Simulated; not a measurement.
# SiO₂: stiffness from a series of strains

```xyz
6
Lattice="4.1801 0.0000 0.0000 0.0000 4.1801 0.0000 0.0000 0.0000 2.6678" Properties=species:S:1:pos:R:3 pbc="T T T"
Si    0.0000    0.0000    0.0000
Si    2.0901    2.0901    1.3339
O     1.2820    1.2820    0.0000
O     0.8080    3.3721    1.3339
O     2.8981    2.8981    0.0000
O     3.3721    0.8080    1.3339
```

Atoms are numbered in the order listed.

The cell is COD entry 9001276, as deposited and not checked against the literature; nothing was relaxed.

These are results of DFT, PBEsol, all-electron LAPW, scalar-relativistic, not measurements.

Numerical set-up: a Γ-centred 6×6×9 k mesh, Fermi–Dirac smearing of 0.03 eV, basis error target 1 meV/atom, no spin polarisation.

The strain is applied along the Cartesian axes of the cell as listed (the other components stay zero). Fractional coordinates are held (clamped ions).

σ is the change of stress from the unstrained cell, whose pressure is 3.89 GPa (positive in compression); in σ tension is positive, so slopes are stress–strain coefficients at that pressure.

Only quantities that a quadratic follows smoothly over the whole series are listed; rougher ones are left out.

```csv
εxx = εyy,σzz (GPa),σxx (GPa)
-0.0300,-14.20,-25.00
-0.0200,-8.98,-15.87
-0.0100,-4.26,-7.56
0.0000,0.00,0.00
0.0100,3.83,6.86
0.0300,10.34,18.71
```

Question: Fit the series and read off the stiffness at zero strain.

Answer: Least-squares fits y = p0 + p1 x + p2 x² to the rows give σzz (GPa): p1 = 408, p2 = -2100; σxx (GPa): p1 = 727, p2 = -3500. So C13 + C23 = 408 GPa and C11 + C12 = 727 GPa, for these axes.

Question: One run, at εxx = εyy = 0.0200, is withheld. Predict its row.

Answer: The fits give 7.31, 13.16; the run gave 7.27, 13.08.

Cost: 7 timed runs behind this (inputs of 6 atoms) needed 16 to 79 s of wall time each (median 19 s), on 2 threads of Arm Neoverse N1 or Intel Xeon 6975P-C (Granite Rapids). Launch command: `dft run input.yaml --threads 2 --pin off --max-ram 8192MiB --backend cpu --events-out ev --progress --plain --runs-dir out`. The hosts were shared with other jobs. The program was a development build.
